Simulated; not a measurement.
**Computed properties of CdAu**

```
Cd Au
1.0
     3.36096    0.00000    0.00000
     0.00000    3.36096    0.00000
     0.00000    0.00000    3.36096
Cd Au
1 1
Direct
  0.00000 0.00000 0.00000
  0.50000 0.50000 0.50000
```

Atom numbers follow the list: Cd1, Au2.

Structure from Materials Project entry mp-2757 (possibly hypothetical), not relaxed further.

No spin–orbit coupling, which matters for the heavy atoms here.

Methods: DFT, PBE, all-electron LAPW, scalar-relativistic; DFT, PBE, PAW with the program's default frozen-core files, scalar-relativistic.

For LAPW: a Γ-centred 10×10×10 k mesh, Fermi–Dirac smearing of 0.03 eV, basis error target 0.25 meV/atom, no spin polarisation. PAW takes a cutoff of 420 eV at this cell. The runs share mesh, smearing and spin set-up. Values come from LAPW unless marked.

```
Bader charges (from the PAW run)                                                                                       : Cd1 +0.52, Au2 -0.52 e
Pressure at this cell                                                                                                  : 2.28 GPa
Löwdin charges (with 0.60 e of the cell spilling out of the atomic basis, so their sizes and signs hang on that basis) : Cd1 0.81, Au2 -0.21 e
Volume per atom                                                                                                        : 18.98 Å³
```

(1) Give the computed value. Density of states at the Fermi level (0.2 eV bin).

(2) Band gap: what does the calculation give?

Answers

(1) 0.53 states/eV per cell.

(2) none: with an odd electron count and no spin polarisation the bands can't all be full, a metal in this set-up (spin order or a larger cell could open a gap).

Of two timed runs behind this (inputs of 2 atoms), the shorter needed 13 s of wall time and the longer 26 s, on one thread of Intel Xeon Platinum 8488C (Sapphire Rapids). Launch command: `dft run input.yaml --threads 1 --pin off --max-ram 2048MiB --backend cpu --events-out ev --progress --plain --runs-dir out`. The hosts were shared, so the times are rough. The program was a development build.
